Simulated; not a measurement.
# Compressing HfCo₂: a fit and a missing row

HfCo₂, Fd-3m, a = 6.884 Å. The structure is a COD entry; whether it is the stable form wasn't checked. The program: PBE, PAW, 420 eV, Γ-centred 10×10×10 mesh on 6 atoms, Gaussian smearing 0.10 eV; collinear spin, largest moment 0.7 μB. Symmetry fixes shape and atoms, so the cell is only scaled; pressure is positive in compression.

```tsv
V (Å³/atom)	P (GPa)
11.963	30.12
12.371	20.07
12.779	?
13.187	5.60
13.595	-0.03
14.003	-4.84
14.410	-8.98
14.954	-13.49
```

Q: Take V0 = 13.595 Å³/atom, count pressures from its P0 = -0.03 GPa, fit the third-order Birch–Murnaghan form to the other rows, and predict the missing pressure.

A: With the Eulerian strain f = ½[(V0/V)^(2/3) − 1] and y = (P − P0)/[3f(1 + 2f)^(5/2)], the form is the line y = B0 + 1.5 B0 (B0′ − 4) f. Rows (f, y): 0.04450, 182.5; 0.03246, 176.4; 0.01026, 173.9; -0.00976, 172.6; -0.01903, 172.7; -0.03077, 170.9. Means f = 0.004610, y = 174.83; Σ(Δf)² = 0.004416, ΣΔfΔy = 0.5659; the slope is their ratio. y = 174.2 + 128.1 f GPa, so B0 = 174.2 GPa and B0′ = 4 + 2 × (128.1)/(3 × 174.2) = 4.49. At V = 12.779, f = 0.02106, y = 176.90 and P = 12.36 GPa. The run gave 11.54 GPa, so the fit is 0.82 GPa too high, 1.9 % of the span of the series, against an rms of 0.20 GPa on the fitted rows. A fourth-order term fitted to the same rows gives P = 12.28 GPa at this row's volume (the line 12.36, the run 11.54), no gain. The records add, with no proof that it causes the miss: the largest moment runs from 0.00 to 1.07 μB along the series.

The largest moment runs from 0.00 to 1.07 μB along the series, so B0 and B0′ hold the change of the moment too.

Spin–orbit coupling is left out, which can shift energies with elements as heavy as these.

Wall-clock times with 6 atoms in the input, where recorded: PBE single point (7 runs), 42 s to 2.9 min each; PBE cell relaxation, 1.8 min. They ran on one thread of Intel Xeon 6975P-C (Granite Rapids). Launch command: `dft run input.yaml --threads 1 --pin off --max-ram 2560MiB --backend cpu --events-out ev --progress --plain --runs-dir out`. The times give a sense of scale, and aren't a controlled comparison. The hosts were shared, and the program was a development build.
